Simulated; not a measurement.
# NbAl3: band structure with PBEsol

NbAl3:

```
CELL_PARAMETERS angstrom
-1.91698 1.91698 4.29245
1.91698 -1.91698 4.29245
1.91698 1.91698 -4.29245
ATOMIC_POSITIONS crystal
Nb 0.00000 0.00000 0.00000
Al 0.25000 0.75000 0.50000
Al 0.75000 0.25000 0.50000
Al 0.50000 0.50000 0.00000
```

The cell comes from a database or a generator and needn't be the stable form of this composition.

```
Program                             : unnamed code
Task                                : band structure
Functional                          : PBEsol
Potentials or basis                 : built-in PAW
Cutoff                              : 420 eV (not typed: the program's choice for these potentials)
k mesh                              : 10 × 10 × 10
Occupations                         : fermi-dirac, width 0.05 eV
Spin                                : no spin polarisation
Path                                : [["G", "X", "Y", "S", "G", "Z", "S1", "N", "P", "Y1", "Z"], ["X", "P"]]
Points for each segment of the path : 14
```

```yaml
Pressure: -1.0 GPa
Band_gap_on_the_k_mesh: none (metal or under the smearing width)
```

Stress tensor (GPa, compression positive):
```
-1.07  0.00  0.00
 0.00 -1.07  0.00
 0.00  0.00 -0.79
```

Levels at the corners of the path, in eV from the Fermi level:
```
point  band 9  band 10  band 11  band 12  band 13  band 14
    Γ   -2.08    -2.08     0.06     1.63     1.63     1.89
    X   -2.84    -2.65    -2.05     1.57     1.73     2.66
    Y   -2.75    -2.10    -1.91     1.28     1.77     2.11
    S   -1.68    -1.29    -0.24     1.17     2.01     2.70
    Γ   -2.08    -2.08     0.06     1.63     1.63     1.89
    Z   -1.09    -1.01    -0.10    -0.10     0.22     3.04
   S1   -1.68    -1.29    -0.24     1.17     2.01     2.70
    N   -2.12    -1.26    -0.34     1.53     1.83     2.79
    P   -2.37    -2.37    -1.50     0.55     1.58     1.73
   Y1   -2.75    -2.10    -1.91     1.28     1.77     2.11
    Z   -1.09    -1.01    -0.10    -0.10     0.22     3.04
    X   -2.84    -2.65    -2.05     1.57     1.73     2.66
    P   -2.37    -2.37    -1.50     0.55     1.58     1.73
```

Run time: 8.2 s on 2 threads of Arm Neoverse V1, on a shared host, peak memory 0.41 GiB.

Caveat: the PAW data sets come from PBE, with cores solved anew for the run's functional, which leaves a small shift of forces and pressure.
